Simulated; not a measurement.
A relaxation computed with an electronic-structure code, from input to last step.

```yaml
crystal:
  lattice:
    - [4.3506528001, 2.5118505653, -4.5909904467]
    - [0.0, -5.0237011306, -4.5909904467]
    - [-4.3506528001, 2.5118505653, -4.5909904467]
  atoms:
    - { symbol: Ge, position: [0.0277777778, 0.3611111111, 0.3611111111] }
    - { symbol: Ti, position: [0.0277777778, 0.0277777778, 0.6944444444] }
    - { symbol: Ti, position: [0.3611111111, 0.3611111111, 0.0277777778] }
    - { symbol: Ti, position: [0.6944444444, 0.3611111111, 0.6944444444] }
    - { symbol: Ti, position: [0.3611111111, 0.0277777778, 0.3611111111] }
    - { symbol: Ti, position: [0.0277777778, 0.6944444444, 0.0277777778] }
    - { symbol: Ti, position: [0.3611111111, 0.6944444444, 0.6944444444] }
    - { symbol: Ti, position: [0.6944444444, 0.0277777778, 0.0277777778] }
    - { symbol: Ti, position: [0.6944444444, 0.6944444444, 0.3611111111] }
    - { symbol: Ti, position: [0.9722222222, 0.9722222222, 0.3055555556] }
    - { symbol: Ti, position: [0.3055555556, 0.3055555556, 0.6388888889] }
    - { symbol: Ti, position: [0.6388888889, 0.3055555556, 0.3055555556] }
    - { symbol: Ti, position: [0.3055555556, 0.9722222222, 0.9722222222] }
    - { symbol: Ti, position: [0.9722222222, 0.6388888889, 0.6388888889] }
    - { symbol: Ti, position: [0.3055555556, 0.6388888889, 0.3055555556] }
    - { symbol: Ti, position: [0.6388888889, 0.9722222222, 0.6388888889] }
    - { symbol: Ti, position: [0.6388888889, 0.6388888889, 0.9722222222] }
basis:
  ecutwfc: 420
  xc_grid: 2
kpoints:
  mp_grid: { grid: [4, 4, 4], shift: [0.5, 0.5, 0.5] }
hamiltonian:
  xc: pbesol
scf:
  occupations: { method: gaussian, width: 0.1 }
output:
  forces: true
  stress: false
  eigenvalues: true
  write_density: true
  write_potential: true
  elf: true
  volumetric_format: npy
relax:
  adjacent_minimum: "off"
  f_tol: 0.02
  max_steps: 60
```

```bash
dft run input.yaml --threads 4 --pin off --max-ram 10240MiB --backend cpu --events-out ev --progress --plain --runs-dir out
```

The calculation used DFT PBEsol, scalar-relativistic, plane waves, PAW.

The cell holds a point defect: Ge on a Ti site beside a Ti vacancy, neutral.

Of 4 frames 4 are shown, positions in Å and forces in eV/Å; the SCF threshold varies from step to step.

```xyz
17
Lattice="4.3507 2.5119 -4.5910 0.0000 -5.0237 -4.5910 -4.3507 2.5119 -4.5910" Properties=species:S:1:pos:R:3:forces:R:3 pbc="T T T" step=1 free_energy_over_end_meV_per_atom=21.13
Ge   -1.4502   -0.8373   -3.4432   -0.1439    0.0831   -0.1213
Ti   -2.9004    1.6746   -3.4432   -0.2129   -0.1311    0.1368
Ti    1.4502   -0.8373   -3.4432   -0.4851    0.1687    0.2561
Ti    0.0000    1.6746   -8.0342    0.0071    0.2499    0.1368
Ti    0.0000    1.6746   -3.4432    0.0205   -0.2332   -0.1549
Ti    0.0000   -3.3491   -3.4432   -0.3887    0.3357    0.2561
Ti   -1.4502   -0.8373   -8.0342   -0.0952    0.0550    0.1274
Ti    2.9004    1.6746   -3.4432    0.1165   -0.0673    0.0055
Ti    1.4502   -0.8373   -8.0342    0.2122    0.0988   -0.1549
Ti    2.9004   -1.6746  -10.3297    0.3230   -0.3397   -0.4169
Ti   -1.4502    0.8373   -5.7387    0.3008   -0.4099   -0.0683
Ti    1.4502    0.8373   -5.7387    0.4557   -0.1099   -0.4169
Ti   -2.9004   -1.6746  -10.3297   -0.0198    0.3120    0.1113
Ti    1.4502    0.8373  -10.3297    0.5054   -0.0555   -0.0683
Ti    0.0000   -1.6746   -5.7387   -0.1203    0.0695    0.4619
Ti    0.0000   -1.6746  -10.3297   -0.1952    0.1127   -0.2014
Ti   -1.4502    0.8373  -10.3297   -0.2801   -0.1389    0.1113
17
Lattice="4.3507 2.5119 -4.5910 0.0000 -5.0237 -4.5910 -4.3507 2.5119 -4.5910" Properties=species:S:1:pos:R:3:forces:R:3 pbc="T T T" step=2 free_energy_over_end_meV_per_atom=2.96
Ge   -1.5148   -0.8000   -3.5147   -0.0084    0.0048   -0.0317
Ti   -2.9462    1.6618   -3.4445    0.1391    0.0789   -0.0738
Ti    1.3092   -0.7743   -3.3244    0.1045    0.1201   -0.0195
Ti   -0.0118    1.7206   -8.0355    0.0012   -0.1600   -0.0738
Ti    0.0289    1.6479   -3.5104   -0.0307    0.2527    0.2217
Ti   -0.1251   -3.2585   -3.3244   -0.0518   -0.1505   -0.0195
Ti   -1.4714   -0.8251   -7.9888    0.0910   -0.0525   -0.0461
Ti    2.9123    1.6677   -3.4486   -0.2160    0.1247   -0.0692
Ti    1.4877   -0.8490   -8.1014   -0.2342   -0.0998    0.2217
Ti    3.0136   -1.7828  -10.4388    0.1115    0.0718    0.1310
Ti   -1.3546    0.7700   -5.7628   -0.1046    0.0826   -0.0538
Ti    1.6006    0.7934   -5.8478   -0.0064   -0.1325    0.1310
Ti   -2.9103   -1.5800  -10.2547    0.1162   -0.0528   -0.1637
Ti    1.5563    0.7881  -10.3538   -0.1239    0.0493   -0.0538
Ti   -0.0085   -1.6697   -5.6513    0.0498   -0.0287   -0.1133
Ti   -0.0289   -1.6579  -10.3701    0.0589   -0.0340    0.1764
Ti   -1.5371    0.7986  -10.2547    0.1038   -0.0742   -0.1637
17
Lattice="4.3507 2.5119 -4.5910 0.0000 -5.0237 -4.5910 -4.3507 2.5119 -4.5910" Properties=species:S:1:pos:R:3:forces:R:3 pbc="T T T" step=3 free_energy_over_end_meV_per_atom=0.20
Ge   -1.5173   -0.7986   -3.5126    0.0072   -0.0041   -0.0097
Ti   -2.9324    1.6687   -3.4508   -0.0444    0.0345    0.0177
Ti    1.3173   -0.7543   -3.3426    0.0217   -0.0302    0.0161
Ti   -0.0109    1.7052   -8.0418   -0.0520    0.0212    0.0177
Ti    0.0143    1.6830   -3.4772    0.0060    0.0197    0.0358
Ti   -0.1383   -3.2755   -3.3426    0.0370   -0.0037    0.0161
Ti   -1.4686   -0.8267   -7.9970   -0.0324    0.0187    0.0018
Ti    2.8942    1.6782   -3.4533   -0.0646    0.0373   -0.0382
Ti    1.4500   -0.8539   -8.0682   -0.0140   -0.0150    0.0358
Ti    3.0289   -1.7771  -10.4154    0.0171    0.0155    0.0104
Ti   -1.3653    0.7801   -5.7659    0.0098    0.0066   -0.0385
Ti    1.6033    0.7773   -5.8244   -0.0049   -0.0225    0.0104
Ti   -2.8854   -1.5901  -10.2792    0.0177   -0.0081   -0.0144
Ti    1.5422    0.7924  -10.3569   -0.0008   -0.0118   -0.0385
Ti   -0.0050   -1.6717   -5.6595    0.0397   -0.0229   -0.0110
Ti   -0.0111   -1.6682  -10.3605    0.0412   -0.0238    0.0028
Ti   -1.5159    0.7821  -10.2792    0.0158   -0.0113   -0.0144
17
Lattice="4.3507 2.5119 -4.5910 0.0000 -5.0237 -4.5910 -4.3507 2.5119 -4.5910" Properties=species:S:1:pos:R:3:forces:R:3 pbc="T T T" step=4 free_energy_over_end_meV_per_atom=0.00
Ge   -1.5179   -0.7982   -3.5143   -0.0061    0.0035    0.0010
Ti   -2.9433    1.6753   -3.4509   -0.0066    0.0124    0.0023
Ti    1.3205   -0.7584   -3.3410   -0.0027    0.0049    0.0064
Ti   -0.0221    1.7113   -8.0419   -0.0140   -0.0005    0.0023
Ti    0.0112    1.6862   -3.4701   -0.0159   -0.0023   -0.0019
Ti   -0.1332   -3.2762   -3.3410   -0.0056   -0.0002    0.0064
Ti   -1.4725   -0.8244   -7.9986   -0.0039    0.0022    0.0040
Ti    2.8800    1.6863   -3.4582   -0.0048    0.0028    0.0022
Ti    1.4457   -0.8528   -8.0611   -0.0060    0.0149   -0.0019
Ti    3.0328   -1.7745  -10.4130    0.0053    0.0019   -0.0068
Ti   -1.3620    0.7793   -5.7683    0.0140   -0.0044   -0.0080
Ti    1.6030    0.7726   -5.8220    0.0010   -0.0056   -0.0068
Ti   -2.8780   -1.5943  -10.2838    0.0028   -0.0083   -0.0002
Ti    1.5445    0.7898  -10.3593    0.0108   -0.0100   -0.0080
Ti    0.0032   -1.6764   -5.6606    0.0133   -0.0077    0.0151
Ti   -0.0034   -1.6726  -10.3592    0.0098   -0.0057   -0.0058
Ti   -1.5085    0.7777  -10.2838    0.0086    0.0018   -0.0002
```

Time: 2.7 min on 4 threads of Arm Neoverse V1, with other jobs on the host, peak memory 1.3 GiB.